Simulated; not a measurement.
**KRb2CrF6: settings compared**

Input:

```yaml
crystal:
  lattice:
    - [0.0, 4.406631, 4.406631]
    - [4.406631, 0.0, 4.406631]
    - [4.406631, 4.406631, 0.0]
  atoms:
    - { symbol: F, position: [0.78, 0.22, 0.22] }
    - { symbol: F, position: [0.22, 0.78, 0.22] }
    - { symbol: F, position: [0.22, 0.78, 0.78] }
    - { symbol: F, position: [0.78, 0.22, 0.78] }
    - { symbol: F, position: [0.22, 0.22, 0.78] }
    - { symbol: F, position: [0.78, 0.78, 0.22] }
    - { symbol: Rb, position: [0.25, 0.25, 0.25] }
    - { symbol: Rb, position: [0.75, 0.75, 0.75] }
    - { symbol: K, position: [0.5, 0.5, 0.5] }
    - { symbol: Cr, position: [0.0, 0.0, 0.0] }
  symmetry: { tolerance: 0.0003 }
kpoints:
  mp_grid: { grid: [4, 4, 4], shift: [0, 0, 0] }
magnetization:
  spin_polarized: false
scf:
  occupations: { method: gaussian, width: 0.1266 }
hamiltonian:
  pseudopotentials: { kind: paw }
  xc: pbe
basis:
  ecutwfc: 420
output:
  forces: true
  stress: true
  eigenvalues: true
  write_density: true
  write_potential: true
  elf: true
  volumetric_format: npy
```

Launch command:

```bash
dft run input.yaml --threads 1 --pin off --max-ram 2560MiB --backend cpu --events-out ev --progress --plain --runs-dir out
```

Origin of the cell: a database entry, scaled a little.

Output of this run (shortened):

```
Pseudopotentials: kind: paw
Pseudopotential: F, paw, valence charge 7, recommended cutoff 420 eV (normal), F.paw
Pseudopotential: Rb, paw, valence charge 9, recommended cutoff 420 eV (normal), Rb.paw
Pseudopotential: K, paw, valence charge 9, recommended cutoff 420 eV (normal), K.paw
Pseudopotential: Cr, paw, valence charge 14, recommended cutoff 420 eV (normal), Cr.paw
Functional definition: PBE
  exchange = pbe_x(kappa = kappa, mu = beta*pi^2/3)
  correlation = pbe_c(beta = beta)
Crystal: 10 atoms, lattice volume = 171.139 Å³
Basis set: ecut = 420 eV, 3383 PW (Γ), exchange–correlation on 90×90×90 points (8 copies of the dense FFT grid, shifted against one another)
Bands: 52, of which v1, the nominal top of the filled ones, is band 42 counted from 1 (41 counted from 0)
Symmetry: 48 space group operations
[… 10 lines left out …]
Initial density: superposition of atomic densities (neutral atoms: chi_scale 0, normalization atom), corrected by the library's trained network
Functional: x = pbe(κ = 0.804, μ = 0.219515), c = pbe(β = 0.066725)
SCF iter   1: F=—  HF=-16309.787979 eV  Δρ=9.15e-4  dr2=7.58e-4  defer=8
SCF iter   2: F=—  HF=-16309.795162 eV  Δρ=4.36e-4  dr2=3.78e-4  defer=9
SCF iter   3: F=—  HF=-16309.795142 eV  Δρ=3.90e-4  dr2=3.11e-4  defer=9
SCF iter   4: F=—  HF=-16309.795125 eV  Δρ=3.40e-4  dr2=2.36e-4  defer=9
SCF iter   5: F=—  HF=-16309.795110 eV  Δρ=2.66e-4  dr2=1.50e-4  defer=9
SCF iter   6: F=—  HF=-16309.795089 eV  Δρ=1.33e-4  dr2=2.61e-5  defer=9
SCF iter   7: F=—  HF=-16309.795286 eV  Δρ=2.54e-5  dr2=5.84e-7  defer=9
SCF iter   8: F=-16309.795287 eV  HF=-16309.795287 eV  Δρ=2.50e-6  dr2=5.76e-9
SCF 1 converged in 8 iterations: F = -16309.795287 eV  dr2 = 5.76e-9
SCF converged after 8 iterations
Free energy (F): -16309.795287 eV
Harris-Foulkes:  -16309.795287 eV  (|F-HF|=2.18e-9)
Internal energy: -16309.589310 eV  (E = F + TS)
E sigma→0 (E₀):  -16309.692298 eV
Entropy (-TS):   -0.205977 eV (-20.598 meV/atom)
Fermi energy:    6.458339 eV
--- Per-component energies (eV) ---
  E_band       = -744.782301
  E_kinetic    = 2220.957431
  E_local      = -7997.103838  (includes V_loc(G=0)·N_el)
  E_nonlocal   = 878.733646
  E_hartree    = 3059.553155
  E_xc         = -1016.416600
  E_vxc        = -1232.397500  (∫ρ·V_xc dr)
  E_paw        = -8413.787673  (= ΣΔE_a)
  E_vpaw       = -734.084836  (= ΣTr[D̂ρ^β])
  E_aug_tail   = 0.012882  (compensation charges beyond the density's cutoff)
  E_ewald      = -5041.538315
  E_smearing   = -0.205977  (= −TS)
  Σ components = -16309.795287   (vs F -16309.795287, Δ=0.00e0)
--- Forces (eV/Å), atoms counted from 1 ---
  atom   1  F     -0.446571     0.000000     0.000000
  atom   2  F      0.000000    -0.446571    -0.000000
  atom   3  F      0.446571    -0.000000     0.000000
[… 2 lines left out …]
  atom   6  F      0.000000     0.000000     0.446571
  atom   7  Rb     0.000000     0.000000     0.000000
  atom   8  Rb     0.000000     0.000000    -0.000000
  atom   9  K      0.000000     0.000000     0.000000
  atom  10  Cr    -0.000000     0.000000     0.000000
  max |Σ_I F_I| component: 2.75e-16 eV/Å
--- Stress (GPa, compression-positive) ---
        1.001906      -0.000000       0.000000
       -0.000000       1.001906       0.000000
        0.000000      -0.000000       1.001906
  P = ⅓ Tr σ = 1.0019 GPa (10.019 kbar)
```

The same input was run again with these changes:

1. `magnetization` { spin_polarized: false } → { spin_polarized: true } (starts: random); typed moments: F1 0.5, F2 0.5, F3 1, F4 -0.5, F5 -0.5, F6 2, Rb7 1, Rb8 -0.5, K9 0.5, Cr10 -4
2. `scf.occupations.method` gaussian → methfessel_paxton; `scf.occupations.width` 0.1266 → 0.15
3. `basis.ecutrho_ratio` default → 4
4. `scf.convergence.dr2_threshold` default → 1.0e-20; `scf.max_iter` default → 60

```tsv
run	end	SCF iterations	P (GPa)	max force component (eV/Å)	moment (μB)	ΔE(σ→0) (meV/atom)
base	converged	8	1.00	0.447	–	0
1	converged	11	1.40	0.357	3.00	-221.94
2	converged	8	0.99	0.448	–	1.12
3	converged	8	1.00	0.447	–	0.00
4	converged	17	1.00	0.447	–	0.00
```

Energies are compared only where functional, datasets, charge and starting cell are the same.

Caveats of the base run: no spin polarisation, so a magnetic state may lie lower; the k mesh is coarse if the cell is a metal.

Run 1: a starting moment was lost; one start, so the magnetic state may not be the lowest; typed moments were cut to what the open shells hold.

The base run ran for 6.3 s on 1 thread of Arm Neoverse V1, on a shared host, peak memory 0.44 GiB, from the program's own first density.
